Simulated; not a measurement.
# TaS3: properties at the relaxed cell

An exercise on one series of results from a longer session: the logs are not shown, and one member is left open.

Program: an electronic-structure code. Level of theory: DFT PBE+D3(BJ), scalar-relativistic, plane waves, PAW. These are calculated values, not measurements.

### The structure to begin with

It takes space group P2_1/m (No. 11, monoclinic). The conventional cell has a = 9.442 Å, b = 3.330 Å, c = 14.438 Å, α = 90.00°, β = 107.65°, γ = 90.00°. Ta (site symmetry m) has 8 S at 2.49 to 2.58 Å as nearest neighbours. Ta (site symmetry m) is surrounded by 8 S at 2.48 to 2.78 Å. S (site symmetry m) has 3 Ta at 2.51 to 2.58 Å as nearest neighbours. S (site symmetry m) has 1 S at 2.11 Å and 2 Ta at 2.51 Å as nearest neighbours. S (site symmetry m) is surrounded by 2 Ta at 2.48 Å and 1 S at 2.55 Å. S (site symmetry m) has 1 S at 2.21 Å and 2 Ta at 2.49 Å as nearest neighbours. Only part of the 12 independent sites is listed.

Coordinates:

```
Ta S
1.0
     9.44209    0.00000    0.00343
     0.00000    3.33022    0.00000
    -4.38264    0.00000   13.75695
Ta S
6 18
Cartesian
  -0.4573 2.4977 6.3241
  5.5167 0.8326 7.4363
  3.8985 2.4977 1.6428
  1.1610 0.8326 12.1176
  7.5219 0.8326 2.8006
  -2.4624 2.4977 10.9598
  5.7503 2.4977 3.4369
  -0.6908 0.8326 10.3235
  0.6027 0.8326 7.8814
  4.4567 2.4977 5.8790
  8.2690 2.4977 1.1152
  -3.2096 0.8326 12.6452
  1.3703 0.8326 5.9166
  3.6892 2.4977 7.8438
  3.0065 0.8326 3.2707
  2.0529 2.4977 10.4897
  2.0445 0.8326 1.2814
  3.0149 2.4977 12.4790
  5.6167 0.8326 0.9134
  -0.5573 2.4977 12.8470
  7.2996 0.8326 5.5695
  -2.2402 2.4977 8.1909
  -0.2896 2.4977 3.7587
  5.3490 0.8326 10.0017
```

It is the result of an earlier relaxation at this level (volume 18.03 Å³/atom; gap on the mesh: none (metal)).

The first run:

The input, input.yaml:

```yaml
crystal:
  lattice:
    - [9.4420902269, 0.0, 0.0034348153]
    - [0.0, 3.3302193852, 0.0]
    - [-4.3826438427, 0.0, 13.7569523723]
  atoms:
    - { symbol: Ta, position: [0.1649241534, 0.75, 0.4596573235] }
    - { symbol: Ta, position: [0.8350758466, 0.25, 0.5403426765] }
    - { symbol: Ta, position: [0.4682572857, 0.75, 0.1192960566] }
    - { symbol: Ta, position: [0.5317427143, 0.25, 0.8807039434] }
    - { symbol: Ta, position: [0.8910209472, 0.25, 0.2033569838] }
    - { symbol: Ta, position: [0.1089790528, 0.75, 0.7966430162] }
    - { symbol: S, position: [0.7248787944, 0.75, 0.2496478287] }
    - { symbol: S, position: [0.2751212056, 0.25, 0.7503521713] }
    - { symbol: S, position: [0.3297114097, 0.25, 0.5728198465] }
    - { symbol: S, position: [0.6702885903, 0.75, 0.4271801535] }
    - { symbol: S, position: [0.913280122, 0.75, 0.0808346844] }
    - { symbol: S, position: [0.086719878, 0.25, 0.9191653156] }
    - { symbol: S, position: [0.3447089717, 0.25, 0.4299949523] }
    - { symbol: S, position: [0.6552910283, 0.75, 0.5700050477] }
    - { symbol: S, position: [0.4287194785, 0.25, 0.2376399184] }
    - { symbol: S, position: [0.5712805215, 0.75, 0.7623600816] }
    - { symbol: S, position: [0.2597402918, 0.25, 0.0930825962] }
    - { symbol: S, position: [0.7402597082, 0.75, 0.9069174038] }
    - { symbol: S, position: [0.6256061057, 0.25, 0.0662402315] }
    - { symbol: S, position: [0.3743938943, 0.75, 0.9337597685] }
    - { symbol: S, position: [0.9608987821, 0.25, 0.4046064499] }
    - { symbol: S, position: [0.0391012179, 0.75, 0.5953935501] }
    - { symbol: S, position: [0.0961363076, 0.75, 0.2731965482] }
    - { symbol: S, position: [0.9038636924, 0.25, 0.7268034518] }
basis:
  ecutwfc: 420
kpoints:
  mp_grid: { grid: [4, 10, 4] }
hamiltonian:
  xc: pbesol
scf:
  occupations: { method: gaussian, width: 0.1 }
output:
  forces: true
  stress: true
  eigenvalues: true
  write_density: true
  write_potential: true
  elf: true
  volumetric_format: npy
relax:
  adjacent_minimum: "off"
  f_tol: 0.005
  max_steps: 50
  cell: { stress_tol: 0.05 }
```

On the command line:

```
dft run input.yaml --threads 8 --pin off --max-ram 22528MiB --backend cpu --events-out ev --progress --plain --runs-dir out
```

Steps of the session up to this table: The cell under PBEsol; The cell under PBE; Relaxing with LDA; Relaxing with r2SCAN.

One table of the session follows, with a row left open; its other results are not shown here.

It belongs to the step «Relaxed cells side by side». 

| functional | a (Å) | b (Å) | c (Å) | volume (Å³/atom) |
| --- | --- | --- | --- | --- |
| PBE+D3(BJ) | 9.442 | 3.330 | 14.438 | 18.03 |
| PBEsol | 9.644 | 3.323 | 14.588 | 18.41 |
| PBE | 10.545 | 3.368 | 15.444 | 21.16 |
| LDA | 9.375 | 3.300 | 14.299 | 17.52 |
| r2SCAN | ? | ? | ? | ? |

Q: Estimate the row for r2SCAN from the others.

The run gave: a (Å): 9.792; b (Å): 3.361; c (Å): 15.043; volume (Å³/atom): 19.55. In the column «a (Å)» it lies between PBEsol (9.644) and PBE (10.545).

Wall times with 24 atoms in the input, where recorded: PBE+D3(BJ) cell relaxation, 11 min; LDA cell relaxation, 11 min; PBEsol cell relaxation, 13 min; PBE cell relaxation, 18 min; r2SCAN cell relaxation, 22 min. They ran on 8 threads of Intel Xeon at 2.5 GHz (Skylake/Cascade Lake). The times give a sense of scale, and aren't a controlled comparison. The hosts were shared, so the times are rough. The program was a development build.
